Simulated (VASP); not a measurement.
# TiSe2 (P-3m1) in VASP: further runs

Aim: see how the results for TiSe2 move with the level of theory and the settings. Levels: LDA, PBE. Tasks: single point.

The COD entry that gives the cell may itself be a prediction, so a difference from it is no test against experiment.

Program: VASP 6.6.1. These are calculated values, not measurements. Logs are shortened: lines on timing, memory, paths and dates and some standing lists are left out, and cuts for length are marked.

## Step 1: The crystal as given

It takes space group P-3m1 (No. 164, trigonal). The conventional cell has a = 3.536 Å, b = 3.536 Å, c = 6.004 Å, α = 90.00°, β = 90.00°, γ = 120.00°. Around Se (site symmetry 3m) lie 3 Ti at 2.55 Å. Around Ti (site symmetry -3m) lie 6 Se at 2.55 Å.

## Step 2: Single point, LDA, spin-orbit coupling, no magnetisation

INCAR

```
SYSTEM = TiSe2
PREC     = Accurate       ! precision mode
ENCUT    = 650            ! plane-wave cutoff, eV
EDIFF    = 1E-7           ! SCF threshold, eV
ISMEAR   = 0              ! smearing method
SIGMA    = 0.02           ! smearing width, eV
LREAL    = .FALSE.        ! projectors in reciprocal space
LASPH    = .TRUE.         ! aspherical terms in the spheres
NELM     = 100            ! most SCF steps
ALGO     = Normal         ! electronic algorithm
ISIF     = 2              ! what is computed and relaxed
LWAVE    = .FALSE.        ! write WAVECAR
LCHARG   = .FALSE.        ! write CHGCAR
MAGMOM   = 0 0 0 0 0 0 0 0 0 ! initial moments
LORBIT   = 11             ! projections on sites
LSORBIT  = .TRUE.         ! spin-orbit coupling
GGA_COMPAT= .FALSE.      
LMAXMIX  = 4              ! l up to which the mixer works
GGA      = CA             ! functional
NBANDS   = 40             ! bands
```

KPOINTS

```
Automatic mesh
0
G
  8 8 4
  0 0 0
```

POSCAR

```
TiSe2
1.0
    3.5360000000      0.0000000000      0.0000000000
   -1.7680000000      3.0622658278      0.0000000000
    0.0000000000      0.0000000000      6.0040000000
Se Ti
2 1
Direct
    0.6666666667      0.3333333333      0.7448000000
    0.3333333333      0.6666666667      0.2552000000
    0.0000000000      0.0000000000      0.0000000000
```

Potentials or basis: VASP PAW LDA potentials, release 64 (Se, Ti_sv).

Run with:

```
> cat potpaw_LDA.64/Se/POTCAR potpaw_LDA.64/Ti_sv/POTCAR > POTCAR
> mpirun -np 1 vasp_ncl > vasp.out
```

OUTCAR:

```text
SYSTEM = TiSe2
   PREC = Accurate
   ENCUT = 650
   EDIFF = 1E-7
   ISMEAR = 0
   LREAL = .FALSE.
   LASPH = .TRUE.
   NELM = 100
   ISIF = 2
   LORBIT = 11
   LSORBIT = .TRUE.
   GGA = CA

 Found     35 irreducible k-points:

 Following reciprocal coordinates:
            Coordinates               Weight
  0.000000  0.000000  0.000000      1.000000
  0.125000 -0.000000  0.000000      6.000000
  0.250000 -0.000000  0.000000      6.000000
  0.375000 -0.000000  0.000000      6.000000
  0.500000 -0.000000  0.000000      3.000000
  0.125000  0.125000  0.000000      6.000000
   k-points           NKPTS =     35   k-points in BZ     NKDIM =     35   number of bands    NBANDS=     40
   number of dos      NEDOS =    301   number of ions     NIONS =      3
   total plane-waves  NPLWV =  45000
   dimension x,y,z NGX =    30 NGY =   30 NGZ =   50
   dimension x,y,z NGXF=    60 NGYF=   60 NGZF=  100
   ions per type =               2   1
   NGX,Y,Z   is equivalent  to a cutoff of  14.10, 14.10, 13.84 a.u.
   NGXF,Y,Z  is equivalent  to a cutoff of  28.21, 28.21, 27.69 a.u.
 SYSTEM =  TiSe2
   PREC   = accura    normal or accurate (medium, high low for compatibility)
   ISTART =      0    job   : 0-new  1-cont  2-samecut
   ICHARG =      2    charge: 1-file 2-atom 10-const
   ISPIN  =      1    spin polarized calculation?
   LNONCOLLINEAR =      T non collinear calculations
   LSORBIT =      T    spin-orbit coupling
   LASPH  =      T    aspherical Exc in radial PAW
   ENCUT  =  650.0 eV  47.77 Ry    6.91 a.u.   7.35  7.35 12.48*2*pi/ulx,y,z
   NELM   =    100;   NELMIN=  2; NELMDL= -5     # of ELM steps
   EDIFF  = 0.1E-06   stopping-criterion for ELM
   LREAL  =      F    real-space projection
   EDIFFG = 0.1E-05   stopping-criterion for IOM
   NSW    =      0    number of steps for IOM
   IBRION =     -1    ionic relax: 0-MD 1-quasi-New 2-CG
   NFREE  =      0    steps in history (QN), initial steepest desc. (CG)
   ISIF   =      2    stress and relaxation
   ISYM   =      2    0-nonsym 1-usesym 2-fastsym
   POTIM  = 0.5000    time-step for ionic-motion
   TEBEG  =    0.0;   TEEND  =   0.0 temperature during run
   PSTRESS=    0.0 pullay stress
   NELECT =      24.0000    total number of electrons
   NUPDOWN=      -1.0000    fix difference up-down
   EMIN   =  10.00;   EMAX   =-10.00  energy-range for DOS
   EFERMI =   0.00;   METHOD = LEGACY
   ISMEAR =     0;   SIGMA  =   0.02  broadening in eV -4-tet -1-fermi 0-gaus
   EFERMI_NEDOS =   21; number of points for ismear=-14 and -15
   IALGO  =     38    algorithm
   IMIX   =      4    mixing-type and parameters
     AMIX     =   0.40;   BMIX     =  1.00
     AMIX_MAG =   1.60;   BMIX_MAG =  1.00
  volume/ion in A,a.u.               =      21.67       146.24
  Fermi-wavevector in a.u.,A,eV,Ry     =   1.174393  2.219280 18.765127  1.379198
  Thomas-Fermi vector in A             =   2.310790
   LORBIT       =     11    0 simple, 1 ext, 2 COOP (PROOUT), +10 PAW based schemes
   GGA     = CA    functional components
   LHFCALC =     F    Hartree Fock is set to
   AEXX    =    0.0000 exact exchange contribution
   IVDW    =     0    specifies the selected vdW correction
   LEPSILON=     F    determine dielectric tensor
   LRPA    =     F    only Hartree local field effects (RPA)
 Gauss-broadening in eV      SIGMA  =   0.02
  energy-cutoff  :      650.00
  volume of cell :       65.01
 maximum number of plane-waves:      4982
 NGX is ok and might be reduce to    30
   NGX = 15   NGY = 15   NGZ = 25

 number of electron      24.0000003 magnetization       0.0000000      0.0000000      0.0000000

 number of electron      24.0000003 magnetization       0.0000000     -0.0000000      0.0000000

 number of electron      24.0000003 magnetization      -0.0000000     -0.0000000     -0.0000000

 number of electron      24.0000003 magnetization       0.0000000     -0.0000000     -0.0000000

 Free energy of the ion-electron system (eV)
  ---------------------------------------------------
  ext. energy  EPLUGINS =         0.00000000
  ---------------------------------------------------
  free energy    TOTEN  =       -20.32562378 eV

  energy without entropy =      -20.32509763  energy(sigma->0) =      -20.32536071

 E-fermi :   4.7230     XC(G=0): -10.2951

 val. band max:        4.7187364884   @ k =   0.3750  -0.0000   0.5000
 cond. band min:       4.7273184150   @ k =   0.5000  -0.0000   0.2500
 fundamental gap:      0.0085819266
 Fermi energy:         4.7230227011

 k-point     1 :       0.0000    0.0000    0.0000
  band No.  band energies     occupation
      1     -52.1295      1.00000
      2     -52.1295      1.00000
      3     -29.1770      1.00000
      4     -29.1770      1.00000
      5     -28.5259      1.00000
      6     -28.5259      1.00000
[... 28 lines left out ...]
     35      10.3170      0.00000
     36      10.3170      0.00000

 k-point     2 :       0.1250   -0.0000    0.0000
  band No.  band energies     occupation
      1     -52.1283      1.00000
      2     -52.1283      1.00000
      3     -29.1813      1.00000
      4     -29.1813      1.00000
      5     -28.5297      1.00000
      6     -28.5297      1.00000
[... 28 lines left out ...]
     35      11.2179      0.00000
     36      11.2179      0.00000
[... 115 lines left out ...]
     35      10.8945      0.00000
     36      10.8945      0.00000

 k-point     6 :       0.1250    0.1250    0.0000
  band No.  band energies     occupation
      1     -52.1263      1.00000
      2     -52.1263      1.00000
      3     -29.1890      1.00000
      4     -29.1890      1.00000
      5     -28.5443      1.00000
      6     -28.5443      1.00000
[... 28 lines left out ...]
     35      12.3279      0.00000
     36      12.3279      0.00000

 [... further k-points ...]

 [bands above 36 left out]

------------------------ aborting loop because EDIFF is reached ----------------------------------------

  FORCE on cell =-STRESS in cart. coord.  units (eV):
  Direction    XX          YY          ZZ          XY          YZ          ZX
  --------------------------------------------------------------------------------------
  -------------------------------------------------------------------------------------
  Total       -2.0470573     -2.0470573     -1.5884752     -0.0000000      0.0000000      0.0000000
  in kB      -50.4480929    -50.4480929    -39.1467030     -0.0000000      0.0000000      0.0000000
  external PRESSURE =     -46.6809629 kB  Pullay stress =       0.0000000 kB

 VOLUME and BASIS-vectors are now :
 -----------------------------------------------------------------------------
  energy-cutoff  :      650.00
  volume of cell :       65.01
      direct lattice vectors                 reciprocal lattice vectors
     3.536000000  0.000000000  0.000000000     0.282805430  0.163277791  0.000000000
    -1.768000000  3.062265828  0.000000000     0.000000000  0.326555582  0.000000000
     0.000000000  0.000000000  6.004000000     0.000000000  0.000000000  0.166555630

 POSITION                                       TOTAL-FORCE (eV/Angst)
 -----------------------------------------------------------------------------------
      1.76800      1.02076      4.47178        -0.000000     -0.000000      0.238441
     -0.00000      2.04151      1.53222         0.000000      0.000000     -0.238441
      0.00000      0.00000      0.00000         0.000000      0.000000      0.000000
 -----------------------------------------------------------------------------------
    total drift:                               -0.000000      0.000000     -0.000000

  FREE ENERGIE OF THE ION-ELECTRON SYSTEM (eV)
  ---------------------------------------------------
  free  energy   TOTEN  =       -20.3256237789 eV

  energy  without entropy=      -20.3250976346  energy(sigma->0) =      -20.32536071

 Spin-Orbit-Coupling matrix elements

 Ion:    1  E_soc:     -0.0448558
 l=   1
     0.0000000    -0.0076454    -0.0071458
    -0.0076454     0.0000000    -0.0076454
    -0.0071458    -0.0076454     0.0000000
 l=   2
     0.0000000    -0.0000001     0.0000000    -0.0000001     0.0000008
    -0.0000001     0.0000000     0.0000023     0.0000038    -0.0000001
     0.0000000     0.0000023     0.0000000     0.0000023     0.0000000
    -0.0000001     0.0000038     0.0000023     0.0000000    -0.0000001
     0.0000008    -0.0000001     0.0000000    -0.0000001     0.0000000
 l=   3
     0.0000000     0.0000000     0.0000000     0.0000000     0.0000000     0.0000000     0.0000000
     0.0000000     0.0000000     0.0000000     0.0000000     0.0000000     0.0000000     0.0000000
     0.0000000     0.0000000     0.0000000     0.0000000     0.0000000     0.0000000     0.0000000
     0.0000000     0.0000000     0.0000000     0.0000000     0.0000000     0.0000000     0.0000000
     0.0000000     0.0000000     0.0000000     0.0000000     0.0000000     0.0000000     0.0000000
     0.0000000     0.0000000     0.0000000     0.0000000     0.0000000     0.0000000     0.0000000
     0.0000000     0.0000000     0.0000000     0.0000000     0.0000000     0.0000000     0.0000000

 Ion:    2  E_soc:     -0.0448558
 l=   1
     0.0000000    -0.0076454    -0.0071458
    -0.0076454     0.0000000    -0.0076454
    -0.0071458    -0.0076454     0.0000000
 l=   2
     0.0000000    -0.0000001     0.0000000    -0.0000001     0.0000008
    -0.0000001     0.0000000     0.0000023     0.0000038    -0.0000001
     0.0000000     0.0000023     0.0000000     0.0000023     0.0000000
    -0.0000001     0.0000038     0.0000023     0.0000000    -0.0000001
     0.0000008    -0.0000001     0.0000000    -0.0000001     0.0000000
 l=   3
     0.0000000     0.0000000     0.0000000     0.0000000     0.0000000     0.0000000     0.0000000
     0.0000000     0.0000000     0.0000000     0.0000000     0.0000000     0.0000000     0.0000000
     0.0000000     0.0000000     0.0000000     0.0000000     0.0000000     0.0000000     0.0000000
     0.0000000     0.0000000     0.0000000     0.0000000     0.0000000     0.0000000     0.0000000
     0.0000000     0.0000000     0.0000000     0.0000000     0.0000000     0.0000000     0.0000000
     0.0000000     0.0000000     0.0000000     0.0000000     0.0000000     0.0000000     0.0000000
     0.0000000     0.0000000     0.0000000     0.0000000     0.0000000     0.0000000     0.0000000

 Ion:    3  E_soc:     -0.0127195
 l=   1
     0.0000000    -0.0018392    -0.0018184
    -0.0018392     0.0000000    -0.0018392
    -0.0018184    -0.0018392     0.0000000
 l=   2
     0.0000000    -0.0000792     0.0000000    -0.0000792    -0.0001392
    -0.0000792     0.0000000    -0.0001303    -0.0001460    -0.0000792
     0.0000000    -0.0001303     0.0000000    -0.0001303     0.0000000
    -0.0000792    -0.0001460    -0.0001303     0.0000000    -0.0000792
    -0.0001392    -0.0000792     0.0000000    -0.0000792     0.0000000
 l=   3
     0.0000000     0.0000000     0.0000000     0.0000000     0.0000000     0.0000000     0.0000000
     0.0000000     0.0000000     0.0000000     0.0000000     0.0000000     0.0000000     0.0000000
     0.0000000     0.0000000     0.0000000     0.0000000     0.0000000     0.0000000     0.0000000
     0.0000000     0.0000000     0.0000000     0.0000000     0.0000000     0.0000000     0.0000000
     0.0000000     0.0000000     0.0000000     0.0000000     0.0000000     0.0000000     0.0000000
     0.0000000     0.0000000     0.0000000     0.0000000     0.0000000     0.0000000     0.0000000
     0.0000000     0.0000000     0.0000000     0.0000000     0.0000000     0.0000000     0.0000000

 total charge

# of ion       s       p       d       tot
------------------------------------------
    1        1.476   2.343   0.035   3.855
    2        1.476   2.343   0.035   3.855
    3        2.182   6.159   1.864  10.206
--------------------------------------------------
tot          5.134  10.846   1.935  17.916

 magnetization (x)

# of ion       s       p       d       tot
------------------------------------------
    1        0.000  -0.000   0.000  -0.000
    2        0.000  -0.000   0.000  -0.000
    3        0.000   0.000   0.000   0.000
--------------------------------------------------
tot          0.000  -0.000   0.000  -0.000

 magnetization (y)

# of ion       s       p       d       tot
------------------------------------------
    1        0.000   0.000  -0.000  -0.000
    2        0.000   0.000   0.000   0.000
    3        0.000   0.000  -0.000  -0.000
--------------------------------------------------
tot          0.000   0.000  -0.000  -0.000

 magnetization (z)

# of ion       s       p       d       tot
------------------------------------------
    1        0.000   0.000   0.000   0.000
    2        0.000   0.000   0.000   0.000
    3        0.000   0.000  -0.000  -0.000
--------------------------------------------------
tot          0.000   0.000  -0.000  -0.000
```

Wall time 2.8 min (1 thread of Intel Xeon 6975P-C (Granite Rapids), shared host); peak memory 0.4 GiB.

The run converged, but some of its settings lie outside the range that counts as converged, so its numbers aren't taken as properties of the crystal.

Results:

```
Free energy                                           : -20.3256 eV
Pressure                                              : -4.7 GPa
Largest force                                         : 0.238 eV/Å
Valence electrons inside the program's atomic spheres : Se 3.85; Ti 10.21
```

## Step 3: Single point, PBE

INCAR

```
  ALGO = Normal
  EDIFF = 1E-6
  ENCUT = 520
  GGA = PE
  ISIF = 2
  ISMEAR = 0
  LASPH = True
  LCHARG = False
  LREAL = False
  LWAVE = False
  NELM = 80
  PREC = Accurate
  SIGMA = 0.03
```

KPOINTS

```
k-points
0
Gamma
  9 9 5
```

POSCAR is that of step 2.

Potentials or basis: VASP PAW PBE potentials, release 64 (Se, Ti_sv).

Run with:

```
> cat potpaw_PBE.64/Se/POTCAR potpaw_PBE.64/Ti_sv/POTCAR > POTCAR
> mpirun -np 1 vasp_std > vasp.out
```

It took 25 s on 1 thread of Intel Xeon 6975P-C (Granite Rapids), shared host; peak memory 0.21 GiB.

Results (log left out):

| Quantity | Value |
| --- | --- |
| Free energy | -18.1787 eV |
| Pressure | 1.5 GPa |
| Largest force | 0.090 eV/Å |
| Band gap on the k mesh | none (metal or under the smearing width) |

Forces in eV/Å, atoms in the order of the input:
```
Se   0.000  0.000 -0.090
Se   0.000  0.000  0.090
Ti   0.000  0.000  0.000
```

Stress tensor (GPa, compression positive):
```
1.14 0.00 0.00
0.00 1.14 0.00
0.00 0.00 2.33
```

Levels at points of the mesh, in eV from the Fermi level:
```csv
k point,band 8,band 9,band 10,band 11,band 12,band 13,band 14,band 15,band 16
"(0.00, 0.00, 0.00)",-2.34,-2.34,0.15,0.43,0.43,0.44,0.44,0.62,3.28
```

Caveat: this functional lacks dispersion, which binds the layers, so the pressure and a relaxed spacing across them are unreliable.

## Step 4: Single point, PBE

INCAR

```
PREC     = Accurate       # precision mode
ENCUT    = 520            # plane-wave cutoff, eV
EDIFF    = 1E-7           # SCF threshold, eV
ISMEAR   = 0              # smearing method
SIGMA    = 0.023          # smearing width, eV
LREAL    = F              # projectors in reciprocal space
LASPH    = T              # aspherical terms in the spheres
NELM     = 80             # most SCF steps
ALGO     = Normal         # electronic algorithm
ISIF     = 2              # what is computed and relaxed
LWAVE    = F              # write WAVECAR
LCHARG   = F              # write CHGCAR
GGA      = PE             # functional
NBANDS   = 19             # bands
```

KPOINTS

```
Automatic mesh
0
Gamma
  9 9 5
```

POSCAR is that of step 3.

Run with:

```
> cat potpaw_PBE.64/Se/POTCAR potpaw_PBE.64/Ti_sv/POTCAR > POTCAR
> mpirun -np 1 vasp_std > vasp.out
```

Wall time 40 s (1 thread of Intel Xeon Platinum 8488C (Sapphire Rapids), shared host); peak memory 0.21 GiB.

The run converged. Its results:

```yaml
Free_energy: -18.1786 eV
Pressure: 1.5 GPa
Largest_force: 0.090 eV/Å
Band_gap_on_the_k_mesh: none (metal or under the smearing width)
```

Forces on the atoms (eV/Å):
```
Se   0.000  0.000 -0.090
Se   0.000  0.000  0.090
Ti   0.000  0.000  0.000
```

Stress tensor (GPa, compression positive):
```
1.13 0.00 0.00
0.00 1.13 0.00
0.00 0.00 2.31
```

Levels at points of the mesh, in eV from the Fermi level:
| k point | band 8 | band 9 | band 10 | band 11 | band 12 | band 13 | band 14 | band 15 | band 16 | band 17 |
| --- | --- | --- | --- | --- | --- | --- | --- | --- | --- | --- |
| (0.00, 0.00, 0.00) | -2.35 | -2.35 | 0.15 | 0.43 | 0.43 | 0.44 | 0.44 | 0.62 | 3.28 | 3.28 |

Caveat: this functional lacks dispersion, which binds the layers, so the pressure and a relaxed spacing across them are unreliable.
